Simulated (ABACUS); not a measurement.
Write the native input for ABACUS 3.10.1 that does the following.

```
Task                                          : single point
Functional                                    : PBE
Potentials or basis                           : PseudoDojo NC SR 0.4.1 PBE standard
Cutoff                                        : 1361 eV
Density cutoff                                : 5442 eV
Basis                                         : DZP LCAO (the cutoffs set its grid)
k mesh                                        : 8 × 8 × 4
Occupations                                   : fermi-dirac, width 0.05 eV
Spin                                          : no spin polarisation
Orbital files                                 : Hf Hf_confined-atom_8au_3s2p2d1f.orb, Te Te_confined-atom_8au_2s2p2d.orb
Radial cutoff of the potentials (pseudo_rcut) : 10 bohr
SCF threshold on the density                  : 1e-07
Max SCF steps                                 : 100
Eigensolver                                   : genelpa
Mixing                                        : broyden
Mixing share                                  : 0.7
Symmetry key                                  : 1
Bands                                         : 27
```

HfTe2:

```
Hf Te
1.0
     3.99240    0.00000    0.00000
    -1.99620    3.45752    0.00000
     0.00000    0.00000    7.03236
Hf Te
1 2
Direct
  0.00055 0.00536 0.00277
  0.66977 0.34223 0.74545
  0.32348 0.67180 0.24820
```

The cell is a database's computed one.

The cell isn't the ideal one: atoms moved at random, drawn with an rms of 0.05 Å.

These files were run (other wordings do the same):

INPUT

```
INPUT_PARAMETERS
suffix              HfTe2
calculation         scf
basis_type          lcao
pseudo_dir          ./
orbital_dir         ./
symmetry            1
dft_functional      pbe
ecutwfc             100
pseudo_rcut         10
nspin               1
nbands              27
ks_solver           genelpa
smearing_method     fd
smearing_sigma      0.00367493
scf_thr             1e-07
scf_nmax            100
mixing_type         broyden
mixing_beta         0.7
cal_force           1
cal_stress          1
out_mul             1
```

STRU

```
ATOMIC_SPECIES
Hf 178.4900 Hf.upf
Te 127.6000 Te.upf

NUMERICAL_ORBITAL
Hf_confined-atom_8au_3s2p2d1f.orb
Te_confined-atom_8au_2s2p2d.orb

LATTICE_CONSTANT
1.8897261246

LATTICE_VECTORS
3.9924001523 0.0000000000 0.0000000000
-1.9962000762 3.4575199540 0.0000000000
0.0000000000 0.0000000000 7.0323627100

ATOMIC_POSITIONS
Direct

Hf
0.0
1
0.0005530000 0.0053640000 0.0027710000 1 1 1

Te
0.0
2
0.6697710000 0.3422280000 0.7454500000 1 1 1
0.3234780000 0.6718020000 0.2481980000 1 1 1
```

KPT

```
K_POINTS
0
Gamma
8 8 4 0 0 0
```

Potentials or basis: PseudoDojo NC SR 0.4.1 PBE standard, DZP LCAO (the cutoffs set its grid).

Launch:

```bash
$ OMP_NUM_THREADS=1 mpirun -np 4 abacus > log
```

It gave:

* Pressure: 0.4 GPa
* Largest force: 0.516 eV/Å
* Band gap on the k mesh: none (metal or under the smearing width)
* Mulliken charges: Hf +0.69; Te -0.35, -0.34 e

Caveat: the atomic orbitals were generated for these runs and aren't a published set; Mulliken charges move with the basis; the basis of atomic orbitals isn't converged, which shifts pressures, moduli and gaps.

Run time: 14 s on 4 MPI ranks on Intel(R) Xeon(R) 6975P-C (Granite Rapids), with other jobs on the host, peak memory 0.68 GiB a rank.
